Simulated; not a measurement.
GaAs: P on the As sites

These are results of DFT PBE, scalar-relativistic, plane waves, PAW, not measurements. (420 eV cutoff, 6×6×6 k-mesh, Gaussian smearing of 0.01 eV, no spin polarisation)

Starting point, cell and atoms relaxed:

```
CELL_PARAMETERS angstrom
-5.74592 -2.87296 -2.87296
-2.87296 -5.74592 2.87296
-5.74592 2.87296 2.87296
ATOMIC_POSITIONS crystal
Ga 0.16667 0.66667 0.50000
Ga 0.83333 0.33333 0.50000
Ga 0.50000 0.00000 0.50000
Ga 0.33333 0.33333 0.00000
Ga 0.00000 0.00000 0.00000
Ga 0.66667 0.66667 0.00000
As 0.29167 0.66667 0.12500
As 0.95833 0.33333 0.12500
As 0.62500 0.00000 0.12500
As 0.45833 0.33333 0.62500
As 0.12500 0.00000 0.62500
As 0.79167 0.66667 0.62500
```

P takes some of the 6 As sites (atoms counted from 1 in the order above); cell and atoms are relaxed within the symmetry of each ordered start. The mixing energy is per mixed site over the two end members in this structure and cell, which needn't be the stable phases, so a gain doesn't show that the mixture is stable. These are small ordered cells, not random alloys. Gaps are Kohn–Sham gaps, read on the k-mesh where the zone wasn't searched.

End members: GaAs at 23.71 Å³/atom and GaP at 20.86 Å³/atom.

Task: Do As and P mix with a gain or a cost in energy here?

Result: With a cost in all cells computed: 7.0 meV/site at x = 0.167 (sites 8), 10.2 meV/site at x = 0.333 (sites 8 10), 21.6 meV/site at x = 0.500 (sites 10 11 12), 9.5 meV/site at x = 0.667 (sites 8 9 11 12).

Task: How well does Vegard's rule hold for the volume?

Result: The excess over the straight line is -0.17 % at x = 0.167, -0.26 % at x = 0.333, -0.16 % at x = 0.500, -0.26 % at x = 0.667.

Cost: 6 runs of about 74 core-minutes in all, on Arm Neoverse V1 (shared hosts).